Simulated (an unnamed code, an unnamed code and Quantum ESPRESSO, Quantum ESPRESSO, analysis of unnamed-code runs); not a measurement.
# H_i in BN (P6_3mc): one cell, two programs (unnamed code and Quantum ESPRESSO)

Aim: the levels of H_i in BN (P6_3mc) from two independent programs, on the same model: a cell of 128 host atoms with 1 H put in. One script applies the same correction to both.

Method: two programs on one cell, in the unnamed code and Quantum ESPRESSO.

## (1) Set-up

The cell holds 129 atoms: 64 B, 64 N and 1 H. Cell: a = 12.088 Å, b = 12.088 Å, c = 9.757 Å, α = 126.2°, β = 126.2°, γ = 92.6°. It derives from BN (space group P6_3mc). Nearest the centre at fractional (0.047, 0.047, 0.000): H129 at 0.00 Å, B67 at 1.65 Å, N9 at 1.65 Å, B116 at 1.65 Å, N58 at 1.65 Å, B1 at 1.65 Å, N11 at 1.65 Å, N46 at 1.96 Å.

The host's dielectric constants go in as inputs: (4.57, 4.57, 4.73) for the electrons alone, (6.55, 6.55, 7.07) with the ions, computed on the host (DFPT, PBEsol, on the LDA cell (unnamed code)), and a cell off the functional's own equilibrium shifts the ionic part.

The cell's shortest repeat is 9.8 Å.

## (2) the unnamed code: the charge states

Each charge needs its own total energy at its own relaxed structure. The atoms start from small random displacements, which break the symmetry of the ideal sites. A uniform background keeps charged cells neutral.

Method: plane-wave PAW DFT, LDA. One state in full; the table below says how the others differ.

input.yaml reads:

```yaml
crystal:
  lattice:
    - [-7.5696788106, 4.370356099, 8.3503167952]
    - [7.5696788106, -4.370356099, 8.3503167952]
    - [2.5232262702, 4.370356099, -8.3503167952]
  atoms:
    - { symbol: B, position: [0.1638669926, 0.0782743678, 0.2469155618] }
    - { symbol: B, position: [0.163775839, 0.3358463862, 0.0010744803] }
    - { symbol: B, position: [0.4139294594, 0.0859390076, -0.0022057934] }
    - { symbol: B, position: [0.4165053103, 0.3302403628, 0.2514144705] }
    - { symbol: B, position: [0.2088151654, 0.0447320436, -0.0020506981] }
    - { symbol: B, position: [0.2076087077, 0.29280559, 0.2451644134] }
    - { symbol: B, position: [0.4600582281, 0.0431392096, 0.2470802956] }
    - { symbol: B, position: [0.4527022049, 0.2861356879, -0.0086986693] }
    - { symbol: "N", position: [0.0135321807, 0.1750201901, -0.00143688] }
    - { symbol: "N", position: [0.0061704644, 0.422447324, 0.2402068772] }
    - { symbol: "N", position: [0.2575800832, 0.1726557246, 0.2409180489] }
    - { symbol: "N", position: [0.262963945, 0.4282424191, 0.0073505261] }
    - { symbol: "N", position: [0.0506188351, 0.1388956521, 0.2538383762] }
    - { symbol: "N", position: [0.0538086536, 0.3831681664, 0.0032204741] }
    - { symbol: "N", position: [0.3052172228, 0.1344683111, 0.0049975984] }
    - { symbol: "N", position: [0.298498223, 0.3805162438, 0.2404821027] }
    - { symbol: B, position: [0.1646624485, 0.0860504839, 0.7531183425] }
    - { symbol: B, position: [0.1672985553, 0.3383957175, 0.5061171553] }
    - { symbol: B, position: [0.4155725911, 0.0877571601, 0.5025265842] }
    - { symbol: B, position: [0.4162771851, 0.3382585517, 0.7525352475] }
    - { symbol: B, position: [0.2084462954, 0.0410142466, 0.4942494255] }
    - { symbol: B, position: [0.2031991937, 0.286427009, 0.7439788574] }
    - { symbol: B, position: [0.4560517417, 0.0373149255, 0.7412243523] }
    - { symbol: B, position: [0.4620160368, 0.2935308854, 0.4994772059] }
    - { symbol: "N", position: [0.0046254547, 0.1721179816, 0.490428863] }
    - { symbol: "N", position: [0.0106706117, 0.4323814998, 0.7541113846] }
    - { symbol: "N", position: [0.2546896339, 0.1759030966, 0.7450967859] }
    - { symbol: "N", position: [0.2584535004, 0.429836886, 0.4976234097] }
    - { symbol: "N", position: [0.0487456403, 0.1336125944, 0.7418033985] }
    - { symbol: "N", position: [0.0579069842, 0.386719659, 0.5055742108] }
    - { symbol: "N", position: [0.3012924375, 0.1299880828, 0.4964574486] }
    - { symbol: "N", position: [0.3003115428, 0.3822266681, 0.750723881] }
    - { symbol: B, position: [0.1643035669, 0.5865303691, 0.2491278056] }
    - { symbol: B, position: [0.1637071552, 0.8292427173, -0.0016692261] }
    - { symbol: B, position: [0.4122993059, 0.5822059687, -0.0009983451] }
    - { symbol: B, position: [0.4107432342, 0.8282183758, 0.2413149841] }
    - { symbol: B, position: [0.2026025671, 0.5362598332, -0.0087471159] }
    - { symbol: B, position: [0.2094067965, 0.7877637599, 0.2497171966] }
    - { symbol: B, position: [0.4530494917, 0.5412367677, 0.2453615569] }
    - { symbol: B, position: [0.4622052264, 0.7899729569, 0.0004165926] }
    - { symbol: "N", position: [0.0147011853, 0.6834216584, 0.0087918331] }
    - { symbol: "N", position: [0.0048822312, 0.9245912915, 0.2464768547] }
    - { symbol: "N", position: [0.2571103428, 0.6707129972, 0.2427890554] }
    - { symbol: "N", position: [0.2616601619, 0.9255156814, 0.0041495138] }
    - { symbol: "N", position: [0.0543002358, 0.6406793777, 0.258259685] }
    - { symbol: "N", position: [0.0495434398, 0.8849470204, 0.0022981514] }
    - { symbol: "N", position: [0.3085071423, 0.6388067649, 0.0064994688] }
    - { symbol: "N", position: [0.3004447625, 0.879843866, 0.246480939] }
    - { symbol: B, position: [0.1681082363, 0.5835955185, 0.7559352892] }
    - { symbol: B, position: [0.1613931132, 0.8284326663, 0.4943114242] }
    - { symbol: B, position: [0.422291748, 0.5892458729, 0.5067808272] }
    - { symbol: B, position: [0.4123966912, 0.829895601, 0.7476409354] }
    - { symbol: B, position: [0.2056818258, 0.5355993258, 0.4940934295] }
    - { symbol: B, position: [0.2086723159, 0.7886090163, 0.7515999252] }
    - { symbol: B, position: [0.4612677447, 0.5390346291, 0.7487475768] }
    - { symbol: B, position: [0.4521944262, 0.7884479339, 0.4919823002] }
    - { symbol: "N", position: [0.0114671659, 0.6811312499, 0.5074242475] }
    - { symbol: "N", position: [0.0062405873, 0.9258234357, 0.7496112918] }
    - { symbol: "N", position: [0.2652348507, 0.6770057777, 0.7517257735] }
    - { symbol: "N", position: [0.2560528886, 0.9208573899, 0.4911256018] }
    - { symbol: "N", position: [0.051845148, 0.6397457356, 0.7503948746] }
    - { symbol: "N", position: [0.0473690428, 0.8858775789, 0.4978396678] }
    - { symbol: "N", position: [0.2957736364, 0.6324654988, 0.4929357238] }
    - { symbol: "N", position: [0.2991283797, 0.8842859478, 0.7514250904] }
    - { symbol: B, position: [0.6702310363, 0.0814207001, 0.249544554] }
    - { symbol: B, position: [0.6636193444, 0.3298735438, -0.0091557954] }
    - { symbol: B, position: [0.9190414971, 0.0888341756, 0.002741244] }
    - { symbol: B, position: [0.916033622, 0.3303359687, 0.2427351769] }
    - { symbol: B, position: [0.7104622366, 0.0397232907, -0.0037557874] }
    - { symbol: B, position: [0.7125565751, 0.2910526812, 0.2500116964] }
    - { symbol: B, position: [0.9618021014, 0.0480998837, 0.2581926207] }
    - { symbol: B, position: [0.9583667488, 0.2871593212, -0.0058197506] }
    - { symbol: "N", position: [0.5157019991, 0.1802531964, 0.0091187284] }
    - { symbol: "N", position: [0.5161003441, 0.4311539292, 0.2546425425] }
    - { symbol: "N", position: [0.7654297691, 0.1783440073, 0.2572597618] }
    - { symbol: "N", position: [0.7647827857, 0.4332804946, 0.0062115949] }
    - { symbol: "N", position: [0.5494770274, 0.1385148076, 0.2499479888] }
    - { symbol: "N", position: [0.5577011462, 0.3908693643, 0.0096647857] }
    - { symbol: "N", position: [0.806212468, 0.1399518538, 0.0097023321] }
    - { symbol: "N", position: [0.8071203175, 0.3852829037, 0.2540490443] }
    - { symbol: B, position: [0.6625623323, 0.0779823026, 0.74522494] }
    - { symbol: B, position: [0.6692515956, 0.3397335923, 0.5066627602] }
    - { symbol: B, position: [0.9110738187, 0.0785074496, 0.4903867051] }
    - { symbol: B, position: [0.9216922317, 0.3386509146, 0.7546695792] }
    - { symbol: B, position: [0.7067530055, 0.0413279711, 0.4934045033] }
    - { symbol: B, position: [0.7062034942, 0.2946292345, 0.7479894282] }
    - { symbol: B, position: [0.9561519656, 0.0364271081, 0.7416692221] }
    - { symbol: B, position: [0.9521007284, 0.287871954, 0.4927864019] }
    - { symbol: "N", position: [0.5117263881, 0.1806047536, 0.5077028821] }
    - { symbol: "N", position: [0.5145252438, 0.4266339785, 0.7552734831] }
    - { symbol: "N", position: [0.7633621007, 0.1834650824, 0.7564489623] }
    - { symbol: "N", position: [0.7648786172, 0.4333820293, 0.5089404985] }
    - { symbol: "N", position: [0.5557669814, 0.140562869, 0.7532958799] }
    - { symbol: "N", position: [0.5513867506, 0.3857676452, 0.4946404357] }
    - { symbol: "N", position: [0.7968407741, 0.1329232932, 0.4971193647] }
    - { symbol: "N", position: [0.8068627342, 0.386375264, 0.7512472893] }
    - { symbol: B, position: [0.6676583126, 0.579461517, 0.245322921] }
    - { symbol: B, position: [0.6622515857, 0.8271738585, -0.0075778083] }
    - { symbol: B, position: [0.91110693, 0.5797024502, -0.009316566] }
    - { symbol: B, position: [0.9166518892, 0.83851821, 0.2531655193] }
    - { symbol: B, position: [0.7128192271, 0.5456406362, 0.009553231] }
    - { symbol: B, position: [0.7119854396, 0.7978005773, 0.2548589783] }
    - { symbol: B, position: [0.9567119732, 0.5401288702, 0.2425163379] }
    - { symbol: B, position: [0.9547714966, 0.7909904171, 0.000521117] }
    - { symbol: "N", position: [0.5057375296, 0.6744427247, -0.0019491441] }
    - { symbol: "N", position: [0.5080052477, 0.9210115755, 0.2426759643] }
    - { symbol: "N", position: [0.763595651, 0.6808944047, 0.2591264208] }
    - { symbol: "N", position: [0.757615078, 0.9295079459, 0.0017245253] }
    - { symbol: "N", position: [0.5535120922, 0.631601416, 0.2464529813] }
    - { symbol: "N", position: [0.5481912098, 0.8857421363, 0.0003735542] }
    - { symbol: "N", position: [0.8066721487, 0.6356730124, 0.0060810984] }
    - { symbol: "N", position: [0.806052068, 0.8893425924, 0.2594986521] }
    - { symbol: B, position: [0.6622587802, 0.5795615069, 0.7403221807] }
    - { symbol: B, position: [0.6674107346, 0.8367970915, 0.4986064948] }
    - { symbol: B, position: [0.9191336898, 0.5869931209, 0.4998698221] }
    - { symbol: B, position: [0.9225139897, 0.839227213, 0.757275659] }
    - { symbol: B, position: [0.7103640699, 0.5421395105, 0.5063821785] }
    - { symbol: B, position: [0.7086064624, 0.790122357, 0.75357731] }
    - { symbol: B, position: [0.9633535769, 0.5440781242, 0.7584834545] }
    - { symbol: B, position: [0.9586021676, 0.7869101843, 0.4975636595] }
    - { symbol: "N", position: [0.5159358971, 0.6787529754, 0.5073188992] }
    - { symbol: "N", position: [0.5094555694, 0.9246930575, 0.7521941892] }
    - { symbol: "N", position: [0.7605433668, 0.6821202763, 0.7550828287] }
    - { symbol: "N", position: [0.7595732396, 0.9221669274, 0.4932142774] }
    - { symbol: "N", position: [0.5514073992, 0.6299586259, 0.7459792114] }
    - { symbol: "N", position: [0.5560450317, 0.8885575017, 0.5091437595] }
    - { symbol: "N", position: [0.8077286392, 0.6365579126, 0.5037959645] }
    - { symbol: "N", position: [0.8046993819, 0.8823414614, 0.750044812] }
    - { symbol: H, position: [0.0504079803, 0.0512742509, 0.009381416] }
total_charge: -1
basis:
  ecutwfc: 420
  xc_grid: 2
hamiltonian:
  xc: lda
kpoints:
  mp_grid: { grid: [1, 1, 1], shift: [0.25, 0.25, 0.25] }
scf:
  occupations: { method: fixed }
  max_iter: 100
output:
  forces: true
  eigenvalues: unsolved
  write_density: true
  write_potential: true
  volumetric_format: npy
relax:
  f_tol: 0.02
  max_steps: 70
```

On the command line:

```console
$ dft run input.yaml --threads 2 --pin off --max-ram 7536MiB --backend cpu --events-out ev --progress --plain --runs-dir out
```

Numbers of over 12 decimals in the logs are rounded to 6 here.

What it wrote:

```text
[... repeated set-up lines and file paths are left out, and long positions are rounded to six places ...]
settings of this run that can trade accuracy for cost: output.eigenvalues: unsolved. Do not mix this run's numbers with those of runs without the same settings; the input reference describes each key
The last accepted step is kept in <dir> (removed where the run ends without a failure and the disk answers)
Engine: dft, aarch64-unknown-linux-gnu
Pseudopotentials: kind: paw
Pseudopotential: B, paw, valence charge 3, recommended cutoff 420 eV (normal), B.paw
Pseudopotential: N, paw, valence charge 5, recommended cutoff 420 eV (normal), N.paw
Pseudopotential: H, paw, valence charge 1, recommended cutoff 420 eV (normal), H.paw
Functional definition: SPW92
  exchange = slater_x
  correlation = pw_c
Crystal: 129 atoms, lattice volume = 736.658 Å³
[...]
atoms:
    - { symbol: B, position: [0.132867, 0.070273, 0.186848] }
    - { symbol: B, position: [0.167087, 0.333847, 0.000117] }
    [... 2 atoms left out ...]
    - { symbol: B, position: [0.210567, 0.043073, 8.339508419788477e-5] }
    [... 3 atoms left out ...]
    - { symbol: N, position: [0.010395, 0.180124, 0.000503] }
    [... 1 atom left out ...]
    - { symbol: N, position: [0.267012, 0.182129, 0.253937] }
    [... 34 atoms left out ...]
    - { symbol: N, position: [0.048793, 0.875651, -0.007174] }
    [... 11 atoms left out ...]
    - { symbol: N, position: [0.010551, 0.925120, 0.745409] }
    [... 8 atoms left out ...]
    - { symbol: B, position: [0.917947, 0.083170, 0.001166] }
    [... 48 atoms left out ...]
    - { symbol: B, position: [0.918638, 0.835562, 0.753718] }
    [... 11 atoms left out ...]
    - { symbol: N, position: [0.795741, 0.881289, 0.743844] }
    - { symbol: H, position: [0.036617, 0.035518, 0.001600] }
settings of this run that can trade accuracy for cost: output.eigenvalues: unsolved. Do not mix this run's numbers with those of runs without the same settings; the input reference describes each key
[key lines of the parts left out:]
SCF converged after 5 iterations
Free energy (F): -33688.991034 eV
Fermi energy:    13.217048 eV
```

Elapsed: 9.4 min, on 2 threads of Arm Neoverse V1, shared host; peak memory 1.6 GiB; 18 min of CPU time.

The runs, on 2 threads of Arm Neoverse V1, shared host:

| charge | moment held (μB) | k-points | occupations | outcome | force calls | largest force component (eV/Å) | time |
| --- | --- | --- | --- | --- | --- | --- | --- |
| 0 | 1 | one point at (¼, ¼, ¼) | fixed | converged | 5 | 0.017 | 4.7 min |
| −1 | no spin | one point at (¼, ¼, ¼) | fixed | converged | 21 | 0.012 | 9.4 min |
| +1 | no spin | one point at (¼, ¼, ¼) | fixed | converged | 22 | 0.016 | 10 min |

(Continued in part 2 of 2.)

[Logs are printed without paths, hosts, clocks, repeated set-up lines and the standing remarks that a program may print on its own settings, such as how far it seeks lower states.]

[Hosts, paths, dates, database ids (printed as entryN), source tags and the programs' standing remarks are cut or masked in the printed files.]

[Where a table of states has a column of steps, it counts the stored structures, which are thinned; the runs took as many ionic steps or more.]

[For some hosts the program warned that the k-mesh of the response run may be too coarse for force constants and the static dielectric constant; such warnings are not shown here.]

[This study's Quantum ESPRESSO runs used version 7.5.]
